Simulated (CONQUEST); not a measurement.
Crystal: SnS2 (Berndtite-2T).

```
Sn S
1.0
     3.63900    0.00000    0.00000
     0.00000    5.86800    0.00000
     0.00000    0.00000    6.30293
Sn S
2 4
Direct
  0.49345 0.00451 0.49508
  0.99345 0.00451 0.99508
  0.00239 0.74897 0.33016
  0.50239 0.74897 0.83016
  0.49968 0.24460 0.16807
  0.99968 0.24460 0.66807
```

The cell isn't the ideal one: atoms moved at random, drawn with an rms of 0.05 Å.

Base run:

| Quantity | Value |
| --- | --- |
| Program | CONQUEST 1.3 |
| Functional | PBE |
| Potentials or basis | PseudoDojo NC PBE, DZ, grid cutoff 120 Ha |
| k mesh | 7 × 5 × 4 |
| Occupations | fermi-dirac, width 0.05 eV |
| Spin | no spin polarisation |

Its results: band gap on the k mesh 1.40 eV; pressure 12.9 GPa; largest force 2.140 eV/Å.

Q: After a change of settings the same cell gave: band gap on the k mesh 1.38 eV; pressure 6.4 GPa; largest force 1.118 eV/Å. Which change was it?
A. potentials or basis from PseudoDojo NC PBE, DZ, grid cutoff 120 Ha to PseudoDojo NC PBE, DZP, grid cutoff 120 Ha
B. potentials or basis from PseudoDojo NC PBE, DZ, grid cutoff 120 Ha to PseudoDojo NC PBE, SZ, grid cutoff 120 Ha
C. potentials or basis from PseudoDojo NC PBE, DZ, grid cutoff 120 Ha to PseudoDojo NC PBE, SZP, grid cutoff 120 Ha

A: A.

Caveats: spin-orbit coupling is left out, which moves the levels of the heavy elements; an odd mesh through Γ misses points on the zone boundary, where band edges often lie; the basis of atomic orbitals isn't converged, which shifts pressures, moduli and gaps; the atomic basis is small (some runs).

Cost: 4 timed runs behind this (PBE single point) took 8.8 to 34 s of wall time each, on one thread of AMD EPYC 9R45 (Zen 5). Launch command: `Conquest`. The hosts were shared, so the times are rough.
